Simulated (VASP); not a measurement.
# AlHO2 (P1) in VASP: a series of runs

The runs below take AlHO2 through single point, with PBE.

Program: VASP 6.6.1. These are calculated values, not measurements. Logs are shortened: lines on timing, memory, paths and dates and some standing lists are left out, and cuts for length are marked.

**1. The structure**

The typed cell holds 16 atoms: a = 5.084 Å, b = 5.084 Å, c = 5.498 Å, α = 106.67°, β = 106.67°, γ = 112.31°.

**2. Single point, PBE**

Contents of INCAR:

```
  PREC = Accurate
  ENCUT = 520
  EDIFF = 1E-7
  ISMEAR = -1
  SIGMA = 0.02
  LREAL = Auto
  LASPH = True
  NELM = 100
  ALGO = Normal
  ISIF = 2
  LWAVE = False
  LCHARG = True
  GGA = PE
  LELF = True
  LVHAR = True
  NBANDS = 46
```

Contents of KPOINTS:

```
Automatic mesh
0
Gamma
  2 2 2
  0.5 0.5 0.5
```

Contents of POSCAR:

```
AlHO2
1.0
    2.8315000000     -4.2221000000      0.0000000000
    2.8315000000      4.2221000000      0.0000000000
   -2.8315000000      0.0000000000      4.7128000000
Al H O
4 4 8
Direct
    0.6394892813      0.3837966165      0.0124658377
    0.1235359881      0.8841292948      0.0140965031
    0.3772956306      0.5987155401      0.4975471058
    0.9045080845      0.1276517808      0.4921619844
    0.9137819270      0.6072240529      0.4950345867
    0.4415396818      0.1012602001      0.5138915295
    0.5909566121      0.8526491348      0.9470346715
    0.1165525130      0.3830038050      0.9833807927
    0.0764515908      0.5705069187      0.6537224155
    0.5876754784      0.0765037866      0.6635573332
    0.0698470494      0.5755930052      0.1511818876
    0.5713441386      0.0691075739      0.1564460618
    0.1700982809      0.1605871372      0.3337071380
    0.6972712885      0.6747580842      0.3678976405
    0.1942079691      0.1792933531      0.8584276863
    0.6560008276      0.6768158249      0.8510868274
```

Potentials or basis: VASP PAW PBE potentials, release 64 (Al, H, O).

The run is started by

```
$ cat potpaw_PBE.64/Al/POTCAR potpaw_PBE.64/H/POTCAR potpaw_PBE.64/O/POTCAR > POTCAR
$ mpirun -np 1 vasp_std > vasp.out
```

OUTCAR:

```text
PREC = Accurate
   ENCUT = 520
   EDIFF = 1E-7
   ISMEAR = -1
   LREAL = Auto
   LASPH = True
   NELM = 100
   ISIF = 2
   GGA = PE

 ion  position               nearest neighbor table
   1  0.639  0.384  0.012-  11 1.82  15 1.88  16 1.93  12 1.94  14 1.94  10 1.97   2 2.78   2 2.88

   2  0.124  0.884  0.014-  13 1.79  11 1.89  12 1.90  15 1.90  16 1.97   9 2.04   1 2.78   1 2.88
                             4 3.25   3 3.30
   3  0.377  0.599  0.498-  13 1.85  16 1.87  14 1.91   9 1.94  10 2.02  11 2.03   7 2.13   4 2.66
                             4 3.01   2 3.30
   4  0.905  0.128  0.492-  13 1.79   9 1.88  14 1.93  12 1.97  15 2.00  10 2.06   3 2.66   3 3.01
                             2 3.25
   5  0.914  0.607  0.495-   9 1.13  14 1.34
   6  0.442  0.101  0.514-  10 1.01
   7  0.591  0.853  0.947-  16 1.11  12 1.40   3 2.13
   8  0.117  0.383  0.983-  11 1.28  15 1.33
   9  0.076  0.571  0.654-   5 1.13   4 1.88   3 1.94   2 2.04
  10  0.588  0.077  0.664-   6 1.01   1 1.97   3 2.02   4 2.06
  11  0.070  0.576  0.151-   8 1.28   1 1.82   2 1.89   3 2.03
  12  0.571  0.069  0.156-   7 1.40   2 1.90   1 1.94   4 1.97
  13  0.170  0.161  0.334-   4 1.79   2 1.79   3 1.85
  14  0.697  0.675  0.368-   5 1.34   3 1.91   4 1.93   1 1.94
  15  0.194  0.179  0.858-   8 1.33   1 1.88   2 1.90   4 2.00
  16  0.656  0.677  0.851-   7 1.11   3 1.87   1 1.93   2 1.97

  LATTYP: Found a face centered orthorhombic cell.
 ALAT       =     5.6630000000
 B/A-ratio  =     1.4911177821
 C/A-ratio  =     1.6644181529

  Lattice vectors:

 A1 = (   0.0000000000,   4.2221000000,   4.7128000000)
 A2 = (   2.8315000000,   0.0000000000,   4.7128000000)
 A3 = (   2.8315000000,   4.2221000000,   0.0000000000)

Analysis of symmetry for initial positions (statically):
=====================================================================
 Subroutine PRICEL returns:
 Original cell was already a primitive cell.

 Routine SETGRP: Setting up the symmetry group for a
 face centered orthorhombic supercell.

 Subroutine GETGRP returns: Found  1 space group operations
 (whereof  1 operations were pure point group operations)
 out of a pool of  8 trial point group operations.

The static configuration has the point symmetry C_1 .

Analysis of symmetry for dynamics (positions and initial velocities):
=====================================================================
 Subroutine PRICEL returns:
 Original cell was already a primitive cell.

 Routine SETGRP: Setting up the symmetry group for a
 face centered orthorhombic supercell.

 Subroutine GETGRP returns: Found  1 space group operations
 (whereof  1 operations were pure point group operations)
 out of a pool of  8 trial point group operations.

The dynamic configuration has the point symmetry C_1 .

 Subroutine INISYM returns: Found  1 space group operations
 (whereof  1 operations are pure point group operations),
 and found     1 'primitive' translations

----------------------------------------------------------------------------------------

                                     Primitive cell

  volume of cell :     112.6819

  direct lattice vectors                    reciprocal lattice vectors
     2.831500000 -4.222100000  0.000000000     0.176584849 -0.118424481  0.106094042
     2.831500000  4.222100000  0.000000000     0.176584849  0.118424481  0.106094042
    -2.831500000  0.000000000  4.712800000     0.000000000  0.000000000  0.212188084

  length of vectors
     5.083652295  5.083652295  5.497988368     0.237618417  0.237618417  0.212188084

  position of ions in fractional coordinates (direct lattice)
     0.639489281  0.383796616  0.012465838
     0.123535988  0.884129295  0.014096503
     0.377295631  0.598715540  0.497547106
     0.904508085  0.127651781  0.492161984
     0.913781927  0.607224053  0.495034587
     0.441539682  0.101260200  0.513891530
[... 8 lines left out ...]
     0.194207969  0.179293353  0.858427686
     0.656000828  0.676815825  0.851086827

  ion indices of the primitive-cell ions
   primitive index   ion index
                 1           1
                 2           2
                 3           3
                 4           4
                 5           5
                 6           6
[... 8 lines left out ...]
                15          15
                16          16

----------------------------------------------------------------------------------------

 KPOINTS: Automatic mesh

Automatic generation of k-mesh.
 Grid dimensions read from file:
 generate k-points for:    2    2    2

 Generating k-lattice:

  Cartesian coordinates                     Fractional coordinates (reciprocal lattice)
     0.088292425 -0.059212240  0.053047021     0.500000000  0.000000000 -0.000000000
     0.088292425  0.059212240  0.053047021     0.000000000  0.500000000 -0.000000000
     0.000000000  0.000000000  0.106094042     0.000000000  0.000000000  0.500000000

  Length of vectors
     0.118809209  0.118809209  0.106094042

  Shift w.r.t. Gamma in fractional coordinates (k-lattice)
     0.500000000  0.500000000  0.500000000

 Subroutine IBZKPT returns following result:
 ===========================================

 Found      4 irreducible k-points:

 Following reciprocal coordinates:
            Coordinates               Weight
  0.250000  0.250000  0.250000      2.000000
 -0.250000  0.250000  0.250000      2.000000
 -0.250000  0.250000 -0.250000      2.000000
 -0.250000 -0.250000  0.250000      2.000000
   k-points           NKPTS =      4   k-points in BZ     NKDIM =      4   number of bands    NBANDS=     46
   number of dos      NEDOS =    301   number of ions     NIONS =     16
   total plane-waves  NPLWV =  67200
   dimension x,y,z NGX =    40 NGY =   40 NGZ =   42
   dimension x,y,z NGXF=    80 NGYF=   80 NGZF=   84
   ions per type =               4   4   8
   NGX,Y,Z   is equivalent  to a cutoff of  13.08, 13.08, 12.70 a.u.
   NGXF,Y,Z  is equivalent  to a cutoff of  26.16, 26.16, 25.40 a.u.
 SYSTEM =  unknown system
   PREC   = accura    normal or accurate (medium, high low for compatibility)
   ISTART =      0    job   : 0-new  1-cont  2-samecut
   ICHARG =      2    charge: 1-file 2-atom 10-const
   ISPIN  =      1    spin polarized calculation?
   LNONCOLLINEAR =      F non collinear calculations
   LSORBIT =      F    spin-orbit coupling
   LASPH  =      T    aspherical Exc in radial PAW
   ENCUT  =  520.0 eV  38.22 Ry    6.18 a.u.   9.45  9.45 10.22*2*pi/ulx,y,z
   NELM   =    100;   NELMIN=  2; NELMDL= -5     # of ELM steps
   EDIFF  = 0.1E-06   stopping-criterion for ELM
   LREAL  =      T    real-space projection
   EDIFFG = 0.1E-05   stopping-criterion for IOM
   NSW    =      0    number of steps for IOM
   IBRION =     -1    ionic relax: 0-MD 1-quasi-New 2-CG
   NFREE  =      0    steps in history (QN), initial steepest desc. (CG)
   ISIF   =      2    stress and relaxation
   ISYM   =      2    0-nonsym 1-usesym 2-fastsym
   POTIM  = 0.5000    time-step for ionic-motion
   TEBEG  =    0.0;   TEEND  =   0.0 temperature during run
   PSTRESS=    0.0 pullay stress
   NELECT =      64.0000    total number of electrons
   NUPDOWN=      -1.0000    fix difference up-down
   EMIN   =  10.00;   EMAX   =-10.00  energy-range for DOS
   EFERMI =   0.00;   METHOD = LEGACY
   ISMEAR =    -1;   SIGMA  =   0.02  broadening in eV -4-tet -1-fermi 0-gaus
   EFERMI_NEDOS =   21; number of points for ismear=-14 and -15
   IALGO  =     38    algorithm
   IMIX   =      4    mixing-type and parameters
     AMIX     =   0.40;   BMIX     =  1.00
     AMIX_MAG =   1.60;   BMIX_MAG =  1.00
  volume/ion in A,a.u.               =       7.04        47.53
  Fermi-wavevector in a.u.,A,eV,Ry     =   1.355762  2.562019 25.008741  1.838091
  Thomas-Fermi vector in A             =   2.482822
   LORBIT       =      0    0 simple, 1 ext, 2 COOP (PROOUT), +10 PAW based schemes
   GGA     = PE    functional components
   LHFCALC =     F    Hartree Fock is set to
   AEXX    =    0.0000 exact exchange contribution
   IVDW    =     0    specifies the selected vdW correction
   LEPSILON=     F    determine dielectric tensor
   LRPA    =     F    only Hartree local field effects (RPA)
 non-spin polarized calculation
  energy-cutoff  :      520.00
  volume of cell :      112.68
 maximum number of plane-waves:      3046
 NGX is ok and might be reduce to    40
   NGX = 19   NGY = 19   NGZ = 21

 number of electron      63.9999997 magnetization

 Free energy of the ion-electron system (eV)
  ---------------------------------------------------
  ext. energy  EPLUGINS =         0.00000000
  ---------------------------------------------------
  free energy    TOTEN  =      -103.26105849 eV

  energy without entropy =     -103.26105849  energy(sigma->0) =     -103.26105849

 E-fermi :   5.5074     XC(G=0): -11.4817

 val. band max:        4.9639452419   @ k =  -0.2500   0.2500   0.2500
 cond. band min:      12.6109486539   @ k =  -0.2500   0.2500  -0.2500
 fundamental gap:      7.6470034121
 Fermi energy:         5.5074165646

 k-point     1 :       0.2500    0.2500    0.2500
  band No.  band energies     occupation
      1     -13.8973      2.00000
      2     -13.5598      2.00000
      3     -13.4094      2.00000
      4     -12.8746      2.00000
      5     -12.0971      2.00000
      6     -11.6806      2.00000
[... 36 lines left out ...]
     43      17.2855      0.00000
     44      17.8984      0.00000

 k-point     2 :      -0.2500    0.2500    0.2500
  band No.  band energies     occupation
      1     -14.3480      2.00000
      2     -13.2607      2.00000
      3     -13.0660      2.00000
      4     -12.7932      2.00000
      5     -12.2350      2.00000
      6     -11.6487      2.00000
[... 36 lines left out ...]
     43      17.4071      0.00000
     44      17.8131      0.00000

 k-point     3 :      -0.2500    0.2500   -0.2500
  band No.  band energies     occupation
      1     -14.3274      2.00000
      2     -13.3100      2.00000
      3     -13.1688      2.00000
      4     -12.7001      2.00000
      5     -11.9592      2.00000
      6     -11.9020      2.00000
[... 36 lines left out ...]
     43      17.6433      0.00000
     44      17.9001      0.00000

 k-point     4 :      -0.2500   -0.2500    0.2500
  band No.  band energies     occupation
      1     -14.3031      2.00000
      2     -13.3785      2.00000
      3     -13.0118      2.00000
      4     -12.6178      2.00000
      5     -12.1452      2.00000
      6     -11.9220      2.00000
[... 36 lines left out ...]
     43      17.8048      0.00000
     44      18.0646      0.00000
 [bands above 44 left out]

------------------------ aborting loop because EDIFF is reached ----------------------------------------

  FORCE on cell =-STRESS in cart. coord.  units (eV):
  Direction    XX          YY          ZZ          XY          YZ          ZX
  --------------------------------------------------------------------------------------
  -------------------------------------------------------------------------------------
  Total        6.1857259      0.8005034      2.4672961     -0.8069158     -0.9025583      0.2754757
  in kB       87.9522932     11.3820293     35.0814689    -11.4732037    -12.8331058      3.9168763
  external PRESSURE =      44.8052638 kB  Pullay stress =       0.0000000 kB

 VOLUME and BASIS-vectors are now :
 -----------------------------------------------------------------------------
  energy-cutoff  :      520.00
  volume of cell :      112.68
      direct lattice vectors                 reciprocal lattice vectors
     2.831500000 -4.222100000  0.000000000     0.176584849 -0.118424481  0.106094042
     2.831500000  4.222100000  0.000000000     0.176584849  0.118424481  0.106094042
    -2.831500000  0.000000000  4.712800000     0.000000000  0.000000000  0.212188084

 POSITION                                       TOTAL-FORCE (eV/Angst)
 -----------------------------------------------------------------------------------
      2.86214     -1.07956      0.05875        -1.711724      0.604429      0.347160
      2.81329      3.21130      0.06643         1.036164     -0.518782     -0.673966
      1.35477      0.93486      2.34484         1.471620     -0.044140     -0.821209
      1.52900     -3.27996      2.31946        -2.401582     -0.058500     -0.124200
      2.90504     -1.29432      2.33300        -0.511618      0.690763      0.892451
      0.08185     -1.43669      2.42187        -0.251974      0.376445      0.323828
[... 8 lines left out ...]
     -1.37307     -0.06297      4.04560        -0.147301      2.292320     -0.282514
      1.36402      0.08788      4.01100         0.513918     -0.401806     -0.064163
 -----------------------------------------------------------------------------------
    total drift:                                0.000060      0.003201      0.006783

  FREE ENERGIE OF THE ION-ELECTRON SYSTEM (eV)
  ---------------------------------------------------
  free  energy   TOTEN  =      -103.2610584941 eV

  energy  without entropy=     -103.2610584941  energy(sigma->0) =     -103.26105849
```

Wall time 22 s (1 thread of Intel Xeon 6975P-C (Granite Rapids), shared host); peak memory 0.23 GiB.

What came out:

```
Free energy            : -103.2611 eV
Pressure               : 4.5 GPa
Largest force          : 2.406 eV/Å
Band gap on the k mesh : 7.65 eV
```

Forces on the atoms (eV/Å):
```
Al  -1.712  0.604  0.347
Al   1.036 -0.519 -0.674
Al   1.472 -0.044 -0.821
Al  -2.402 -0.059 -0.124
H   -0.512  0.691  0.892
H   -0.252  0.376  0.324
H   -0.302 -0.675  1.637
H   -0.147 -0.643  0.711
O    0.397  0.143 -0.644
O    0.296 -0.040 -0.728
O    0.597 -1.893 -0.689
O    0.507 -0.525 -0.322
O    0.513  0.471  1.003
O    0.142  0.222 -0.566
O   -0.147  2.292 -0.283
O    0.514 -0.402 -0.064
```

Stress tensor (GPa, compression positive):
```
 8.80 -1.15  0.39
-1.15  1.14 -1.28
 0.39 -1.28  3.51
```

Caveat: the k mesh is coarse (spacing up to 0.75 Å⁻¹), so the values aren't converged; forces of over 1 eV/Å show positions far from the minimum, so gaps and moduli don't describe the material at rest.

[end of part 1 of 2]
